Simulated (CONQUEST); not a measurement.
# PbS (R3m) in CONQUEST: further runs

The runs below take PbS through single point, with PBEint, LDA, PBE.

Program: CONQUEST 1.3. These are calculated values, not measurements. Logs are shortened: lines on timing, memory, paths and dates and some standing lists are left out, and cuts for length are marked.

**1. Starting point**

It takes space group R3m (No. 160, trigonal). The conventional cell has a = 4.225 Å, b = 4.225 Å, c = 10.356 Å, α = 90.00°, β = 90.00°, γ = 120.00°. Pb (site symmetry 3m) is surrounded by 6 S at 2.96 to 3.02 Å. S (site symmetry 3m) has 6 Pb at 2.96 to 3.02 Å as nearest neighbours.

The cell is a database's computed one.

**2. Single point, PBEint**

The input, Conquest_input:

```
IO.Title PbS
IO.Coordinates coords.dat
IO.FractionalAtomicCoords F
IO.Iprint 2
IO.Iprint_init 1
General.NumberOfSpecies 2
General.PseudopotentialType hamann
General.FunctionalType -60062
General.DifferentFunctional T
AtomMove.TypeOfRun static
AtomMove.FullStress T
Grid.GridCutoff 80
DM.SolutionMethod diagon
Diag.MPMesh T
Diag.GammaCentred T
Diag.MPMeshX 4
Diag.MPMeshY 3
Diag.MPMeshZ 2
Diag.kT 0.00099223
minE.SCTolerance 1e-6
SC.MaxIters 100
IO.AtomChargeOutput T
IO.DumpChargeDensity T
%block ChemicalSpeciesLabel
1 207.200 Pb
2 32.070 S
%endblock
```

The input, coords.dat:

```
    7.9847040366     0.0000000000     0.0000000000
    0.0000000000    13.8299130730     0.0000000000
    0.0000000000     0.0000000000    19.5695289624
12
  0.0000000000   0.0000000000   0.3803185312 1 T T T
  0.0000000000   4.6099710197  13.4266711793 1 T T T
  0.0000000000   9.2199420533   6.9034948454 1 T T T
  3.9923520183   2.3049855168   6.9034948454 1 T T T
  3.9923520183   6.9149565365   0.3803185312 1 T T T
  3.9923520183  11.5249275562  13.4266711793 1 T T T
  0.0000000000   0.0000000000  10.2733070085 2 T T T
  0.0000000000   4.6099710197   3.7501306942 2 T T T
  0.0000000000   9.2199420533  16.7964833228 2 T T T
  3.9923520183   2.3049855168  16.7964833228 2 T T T
  3.9923520183   6.9149565365  10.2733070085 2 T T T
  3.9923520183  11.5249275562   3.7501306942 2 T T T
```

Potentials or basis: PseudoDojo NC PBEsol, DZP, grid cutoff 80 Ha.

Started as:

```sh
$ Conquest
```

What it wrote:

```text
Simulation cell dimensions:     7.9847 a0 x    13.8299 a0 x    19.5695 a0

      Atomic coordinates (a0)
         Atom         X         Y         Z  Species
            1    0.0000    0.0000    0.3803        1
            2    0.0000    4.6100   13.4267        1
            3    0.0000    9.2199    6.9035        1
            4    3.9924    2.3050    6.9035        1
            5    3.9924    6.9150    0.3803        1
            6    3.9924   11.5249   13.4267        1
            7    0.0000    0.0000   10.2733        2
            8    0.0000    4.6100    3.7501        2
            9    0.0000    9.2199   16.7965        2
           10    3.9924    2.3050   16.7965        2
           11    3.9924    6.9150   10.2733        2
           12    3.9924   11.5249    3.7501        2

         Monkhorst-Pack mesh:   4 x   3 x   2 gamma-centred
        This calculation includes non-local pseudopotentials,
         with a maximum core radius of      7.54117217

    Job title: PbS
    Job to be run: static calculation

    Ground state search:
      Support functions represented with PAO basis
      1:1 PAO to SF mapping
      Non-spin-polarised electrons
      Solving for the K matrix using diagonalisation
      Using Fermi-Dirac smearing

    Integration grid size:     36 x   60 x   80

    Integration grid spacing:  0.222 a0 x 0.230 a0 x 0.245 a0

    Number of species:  2
    --------------------------------------------------------
    |   #  mass (au)  Charge (e)  SF Rad (a0)  NSF  Label  |
    --------------------------------------------------------
    |   1    207.200      14.000        7.828   18  Pb     |
    |   2     32.070       6.000        6.360   13  S      |
    --------------------------------------------------------
          SCF tolerance:                 0.00000100
          SCF iterations:               100

    LibXC version:  6. 2. 2
    Using the GGA functional PBE for hybrid interfaces
    Using the GGA functional PBE for hybrid interfaces

           radial cut-off to be used is taken to be max PAO cut-off radius for this species:    7.541172

           greatest ang. mom. for making density from PAOs:  2

           radial cut-off to be used is taken to be max PAO cut-off radius for this species:    6.083497

           greatest ang. mom. for making density from PAOs:  2
    Minimum blocs/proc is     2700. Maximum blocs/proc is     2700
    set_atom_dens: In set_atomic_density, electrons :     120.000000000000
 matrix_size & matrix_size_padH =          186         186

    Screened ion int: energy:    -369.209871841098 Ha

    new_SC_potl: Starting.  Tolerance:  0.10000E-05

    PulayMixSC: Starting Pulay mixing, A_up =  0.500 A_dn =  0.500
    PulayMixSC: Spin non-polarised calculation.
          Harris-Foulkes Energy            :      -487.897757946374441 Ha
          (TS=0 as O(N) or entropic contribution is negligible)
          DFT Total Energy                 :      -487.612325589763373 Ha
          Total number of electrons        :       119.999999999996433
    PulayMixSC: Pulay iteration     1 residual:              0.13869E-02
          Harris-Foulkes Energy            :      -487.798579376908492 Ha
          GroundState Energy (E-(1/2)TS)   :      -487.798583572749237 Ha
          Free Energy (E-TS)               :      -487.798587768589982 Ha
          DFT Total Energy                 :      -487.762862043101563 Ha
          Total number of electrons        :       120.000077899066468
    PulayMixSC: Pulay iteration     2 residual:              0.70638E-03
          Harris-Foulkes Energy            :      -487.785758027811255 Ha
          GroundState Energy (E-(1/2)TS)   :      -487.785758281901110 Ha
          Free Energy (E-TS)               :      -487.785758535990965 Ha
          DFT Total Energy                 :      -487.785434400206213 Ha
          Total number of electrons        :       120.000112735575868
    PulayMixSC: Pulay iteration     3 residual:              0.21852E-03
          Harris-Foulkes Energy            :      -487.785565062133571 Ha
          GroundState Energy (E-(1/2)TS)   :      -487.785565230837847 Ha
          Free Energy (E-TS)               :      -487.785565399542122 Ha
          DFT Total Energy                 :      -487.785508786021069 Ha
          Total number of electrons        :       120.000168939221126
    PulayMixSC: Pulay iteration     4 residual:              0.28065E-04
          Harris-Foulkes Energy            :      -487.785541235226958 Ha
          GroundState Energy (E-(1/2)TS)   :      -487.785541351388702 Ha
          Free Energy (E-TS)               :      -487.785541467550445 Ha
          DFT Total Energy                 :      -487.785537957779127 Ha
          Total number of electrons        :       120.000170621017773
    PulayMixSC: Pulay iteration     5 residual:              0.63602E-05
          Harris-Foulkes Energy            :      -487.785541403574825 Ha
          GroundState Energy (E-(1/2)TS)   :      -487.785541522387916 Ha
          Free Energy (E-TS)               :      -487.785541641201007 Ha
          DFT Total Energy                 :      -487.785535484311652 Ha
          Total number of electrons        :       120.000171827161893
    PulayMixSC: Pulay iteration     6 residual:              0.31728E-05
          Harris-Foulkes Energy            :      -487.785540815937850 Ha
          GroundState Energy (E-(1/2)TS)   :      -487.785540934364519 Ha
          Free Energy (E-TS)               :      -487.785541052791132 Ha
          DFT Total Energy                 :      -487.785538483094399 Ha
          Total number of electrons        :       120.000171574092874
    PulayMixSC: Pulay iteration     7 residual:              0.20996E-05
          Harris-Foulkes Energy            :      -487.785540483608315 Ha
          GroundState Energy (E-(1/2)TS)   :      -487.785540601912658 Ha
          Free Energy (E-TS)               :      -487.785540720217000 Ha
          DFT Total Energy                 :      -487.785540462287145 Ha
          Total number of electrons        :       120.000171401191523
    PulayMixSC: Pulay iteration     8 residual:              0.60106E-06
    PulayMixSC: Reached SCF tolerance of  0.60106E-06 after      8 iterations
      | Number of electrons      =       120.000171
      |* band energy as 2Tr[K.H] =       -68.855770375055016 Ha
      |  screened ion-ion energy =      -369.209871841098277 Ha
      |  Ha correction           =         1.988455725648963 Ha
      |  XC correction           =       -51.708374859053279 Ha
      | GS Energy as E-(1/2)TS   =      -487.785540601912658 Ha
      | Free Energy as E-TS      =      -487.785540720217000 Ha
      |* Harris-Foulkes energy   =      -487.785540483608315 Ha
      |* DFT total energy        =      -487.785540462287145 Ha
      |  estimated accuracy      =        -0.000000021321171 Ha

    force: Forces on atoms (Ha/a0)
    force:  Atom   X              Y              Z
    force:     1  -0.0000000000   0.0001313047   0.0003081381
    force:     2  -0.0000000018   0.0001002038   0.0001370223
    force:     3  -0.0000000045   0.0002238478   0.0003669150
    force:     4  -0.0000000045   0.0002238474   0.0003669150
    force:     5  -0.0000000000   0.0001313047   0.0003081381
    force:     6  -0.0000000018   0.0001002049   0.0001370223
    force:     7   0.0000000000  -0.0001297777  -0.0002925191
    force:     8  -0.0000000005  -0.0002175798  -0.0003205615
    force:     9  -0.0000000004  -0.0000741021  -0.0001949586
    force:    10  -0.0000000004  -0.0000741022  -0.0001949586
    force:    11   0.0000000000  -0.0001297777  -0.0002925191
    force:    12  -0.0000000005  -0.0002175798  -0.0003205615

    force: Maximum force :        0.00036691(Ha/a0) on atom         4 in z direction
    force: Force Residual:        0.00032191 Ha/a0
    force: Total stress:          0.81413860    -0.00000001    -0.00000002 GPa
                            -0.00000028     0.74786673    -0.04925632
                             0.00000001    -0.04925627     0.76973807
    force: Average pressure:     -0.77724780 GPa

    force: Finished force
    get_E_and_F: Change in energy during last step of electronic optimisation:  0.33233E-06

    BIBLIOGRAPHY: Please consider citing the following references in the conquest.bib file

    CONQUEST:         Bowler2002pt, Miyazaki2004, Nakata2020
    Basis:            Bowler2019
    DM:               Bowler:2006xr
    Pseudopotentials: Hamann2013, Bowler2019
    XC references from LibXC:

    Warnings written to file Conquest_warnings; please check
```

Wall time 54 s (1 thread of Intel Xeon Platinum 8488C (Sapphire Rapids), shared host); peak memory 1 GiB.

What came out:

| Property | Result |
| --- | --- |
| Free energy | -13273.3208 eV |
| Pressure | -0.8 GPa |
| Largest force | 0.022 eV/Å |
| Mulliken charges | Pb +0.58; S -0.58 e |

Forces on the atoms (eV/Å):
```
Pb   0.000  0.007  0.016
Pb   0.000  0.005  0.007
Pb   0.000  0.012  0.019
Pb   0.000  0.012  0.019
Pb   0.000  0.007  0.016
Pb   0.000  0.005  0.007
S    0.000 -0.007 -0.015
S    0.000 -0.011 -0.016
S    0.000 -0.004 -0.010
S    0.000 -0.004 -0.010
S    0.000 -0.007 -0.015
S    0.000 -0.011 -0.016
```

Caveat: the potentials were made for another functional, which shifts forces and pressure; Mulliken charges move with the basis; this odd mesh misses L, where the gap lies, so gap, dielectric constants and Born charges aren't listed; the basis of atomic orbitals isn't converged, which shifts pressures, moduli and gaps.

**3. Single point, LDA, collinear spin, ferromagnetic start (edges of the box strained at random at fixed volume)**

The input, Conquest_input:

```
IO.Title PbS
IO.Coordinates coords.dat
IO.FractionalAtomicCoords T
IO.Iprint 2
IO.Iprint_init 1
General.NumberOfSpecies 2
General.PseudopotentialType hamann
General.FunctionalType 1
General.DifferentFunctional T
AtomMove.TypeOfRun static
AtomMove.FullStress T
Grid.GridCutoff 100
DM.SolutionMethod diagon
Diag.MPMesh T
Diag.GammaCentred T
Diag.MPMeshX 6
Diag.MPMeshY 3
Diag.MPMeshZ 3
Diag.kT 0.00011025
minE.SCTolerance 1e-6
Diag.SmearingType 1
Diag.MPOrder 1
SC.MaxIters 100
IO.AtomChargeOutput T
Spin.SpinPolarised T
Spin.FixSpin T
SC.LinearMixingFactor 0.3
SC.MaxPulay 8
Spin.Magn 3
General.NeutralAtom F
IO.DumpChargeDensity T
IO.DumpTotPot T
%block ChemicalSpeciesLabel
1 207.200 Pb
2 32.070 S
%endblock
```

The input, coords.dat:

```
    7.8262780684     0.0000000000     0.0000000000
    0.0000000000    14.1939691378     0.0000000000
    0.0000000000     0.0000000000    19.4535814995
12
  0.0000000000   0.0000000000   0.0194342200 1 T T T
  0.0000000000   0.3333333330   0.6861008870 1 T T T
  0.0000000000   0.6666666670   0.3527675530 1 T T T
  0.5000000000   0.1666666670   0.3527675530 1 T T T
  0.5000000000   0.5000000000   0.0194342200 1 T T T
  0.5000000000   0.8333333330   0.6861008870 1 T T T
  0.0000000000   0.0000000000   0.5249644500 2 T T T
  0.0000000000   0.3333333330   0.1916311170 2 T T T
  0.0000000000   0.6666666670   0.8582977830 2 T T T
  0.5000000000   0.1666666670   0.8582977830 2 T T T
  0.5000000000   0.5000000000   0.5249644500 2 T T T
  0.5000000000   0.8333333330   0.1916311170 2 T T T
```

Potentials or basis: PseudoDojo NC LDA, SZP, grid cutoff 100 Ha.

Started as:

```sh
$ Conquest
```

What it wrote:

```text
Simulation cell dimensions:     7.8263 a0 x    14.1940 a0 x    19.4536 a0

      Atomic coordinates (a0)
         Atom         X         Y         Z  Species
            1    0.0000    0.0000    0.3781        1
            2    0.0000    4.7313   13.3471        1
            3    0.0000    9.4626    6.8626        1
            4    3.9131    2.3657    6.8626        1
            5    3.9131    7.0970    0.3781        1
            6    3.9131   11.8283   13.3471        1
            7    0.0000    0.0000   10.2124        2
            8    0.0000    4.7313    3.7279        2
            9    0.0000    9.4626   16.6970        2
           10    3.9131    2.3657   16.6970        2
           11    3.9131    7.0970   10.2124        2
           12    3.9131   11.8283    3.7279        2

         Monkhorst-Pack mesh:   6 x   3 x   3 gamma-centred
        This calculation includes non-local pseudopotentials,
         with a maximum core radius of      7.45175116

    Job title: PbS
    Job to be run: static calculation

    Ground state search:
      Support functions represented with PAO basis
      1:1 PAO to SF mapping
      Spin-polarised electrons; population difference fixed at   3.000000
      Solving for the K matrix using diagonalisation
      Using order  1 Methfessel-Paxton smearing

    Integration grid size:     36 x   64 x   96

    Integration grid spacing:  0.217 a0 x 0.222 a0 x 0.203 a0

    Number of species:  2
    --------------------------------------------------------
    |   #  mass (au)  Charge (e)  SF Rad (a0)  NSF  Label  |
    --------------------------------------------------------
    |   1    207.200      14.000        7.762   14  Pb     |
    |   2     32.070       6.000        6.432    9  S      |
    --------------------------------------------------------
          SCF tolerance:                 0.00000100
          SCF iterations:               100

WARNING: Functional not compatible with spin; reverting to LDA-PW92        1

    The functional used will be LSDA PW92

           radial cut-off to be used is taken to be max PAO cut-off radius for this species:    7.451751

           greatest ang. mom. for making density from PAOs:  2

           radial cut-off to be used is taken to be max PAO cut-off radius for this species:    6.083497

           greatest ang. mom. for making density from PAOs:  2
[... 350 lines left out ...]
          Number of electrons spin down    :        58.500089463389614
          Spin polarisation (NeUP - NeDN)  :         3.000007567980788
    PulayMixSC: Pulay iteration    32 residual:              0.15461E-05
          Harris-Foulkes Energy            :      -487.908617764173982 Ha
          GroundState Energy (kT --> 0)    :      -487.908618261164577 Ha
          Free Energy (E-TS)               :      -487.908618509659846 Ha
          DFT Total Energy                 :      -487.908603940102751 Ha
          Total number of electrons        :       120.000189188919023
          Number of electrons spin up      :        61.500099186485720
          Number of electrons spin down    :        58.500090002433311
          Spin polarisation (NeUP - NeDN)  :         3.000009184052409
[... 22 lines left out ...]
          DFT Total Energy                 :      -487.908615404717807 Ha
          Total number of electrons        :       120.000188279330246
          Number of electrons spin up      :        61.500098506832039
          Number of electrons spin down    :        58.500089772498200
          Spin polarisation (NeUP - NeDN)  :         3.000008734333839
    PulayMixSC: Pulay iteration    36 residual:              0.18415E-05
          Harris-Foulkes Energy            :      -487.908616004464193 Ha
          GroundState Energy (kT --> 0)    :      -487.908616683770958 Ha
          Free Energy (E-TS)               :      -487.908617023424313 Ha
          DFT Total Energy                 :      -487.908615920367538 Ha
          Total number of electrons        :       120.000188632654044
          Number of electrons spin up      :        61.500098831357413
          Number of electrons spin down    :        58.500089801296625
          Spin polarisation (NeUP - NeDN)  :         3.000009030060788
    PulayMixSC: Pulay iteration    37 residual:              0.72725E-06
    PulayMixSC: Reached SCF tolerance of  0.72725E-06 after     37 iterations
      | Number of electrons (u/d)=        61.500099       58.500090
      |* band energy as 2Tr[K.H] =       -89.864544837275318 Ha
      |  ion-ion energy          =      -331.098829344665774 Ha
      |  Ha correction           =       -91.494152274203444 Ha
      |  XC correction           =       -51.172621324628409 Ha
      | GS Energy with kT -> 0   =      -487.908616683770958 Ha
      | Free Energy as E-TS      =      -487.908617023424313 Ha
      |* Harris-Foulkes energy   =      -487.908616004464193 Ha
      |* DFT total energy        =      -487.908615920367538 Ha
      |  estimated accuracy      =        -0.000000084096655 Ha

    force: Forces on atoms (Ha/a0)
    force:  Atom   X              Y              Z
    force:     1   0.0000000000  -0.0004511280   0.0013741918
    force:     2   0.0000000000  -0.0003859709   0.0015016840
    force:     3   0.0000000000  -0.0004725961   0.0015397944
    force:     4   0.0000000000  -0.0004725960   0.0015397944
    force:     5  -0.0000000000  -0.0004511280   0.0013741918
    force:     6   0.0000000000  -0.0003859709   0.0015016840
    force:     7   0.0000000000   0.0004432713  -0.0014280070
    force:     8  -0.0000000000   0.0004116677  -0.0014522997
    force:     9   0.0000000000   0.0003940822  -0.0015165786
    force:    10   0.0000000000   0.0003940822  -0.0015165786
    force:    11  -0.0000000000   0.0004432713  -0.0014280070
    force:    12   0.0000000000   0.0004116677  -0.0014522997

    force: Maximum force :        0.00153979(Ha/a0) on atom         3 in z direction
    force: Force Residual:        0.00153079 Ha/a0
    force: Total stress:          2.23927218     0.00000000     0.00000000 GPa
                             0.00000000     2.59293388     0.46353684
                             0.00000000     0.46353684     2.87546066
    force: Average pressure:     -2.56922224 GPa

    force: Finished force
    get_E_and_F: Change in energy during last step of electronic optimisation:  0.61371E-06

    BIBLIOGRAPHY: Please consider citing the following references in the conquest.bib file

    CONQUEST:         Bowler2002pt, Miyazaki2004, Nakata2020
    Basis:            Bowler2019
    DM:               Bowler:2006xr
    Pseudopotentials: Hamann2013, Bowler2019
    XC functional:    Perdew1992

    Warnings written to file Conquest_warnings; please check
```

Wall time 4.5 min (1 thread of Intel Xeon Platinum 8488C (Sapphire Rapids), shared host); peak memory 1.1 GiB.

Results:

```
Free energy      : -13276.6698 eV
Pressure         : -2.6 GPa
Largest force    : 0.083 eV/Å
Net moment       : 3.00 μB per cell
Site moments     : Pb +0.24; S +0.26 μB
Mulliken charges : Pb +0.36; S -0.36 e
```

Forces in eV/Å, atoms in the order of the input:
```
Pb   0.000 -0.023  0.071
Pb   0.000 -0.020  0.077
Pb   0.000 -0.024  0.079
Pb   0.000 -0.024  0.079
Pb   0.000 -0.023  0.071
Pb   0.000 -0.020  0.077
S    0.000  0.023 -0.073
S    0.000  0.021 -0.075
S    0.000  0.020 -0.078
S    0.000  0.020 -0.078
S    0.000  0.023 -0.073
S    0.000  0.021 -0.075
```

Caveat: the atomic basis is small; Mulliken charges move with the basis; the basis of atomic orbitals isn't converged, which shifts pressures, moduli and gaps; the total moment is fixed, so each spin has its own Fermi level. Spin-orbit coupling is left out, which matters for the levels of Pb.

(Part 1 of 2 ends here.)
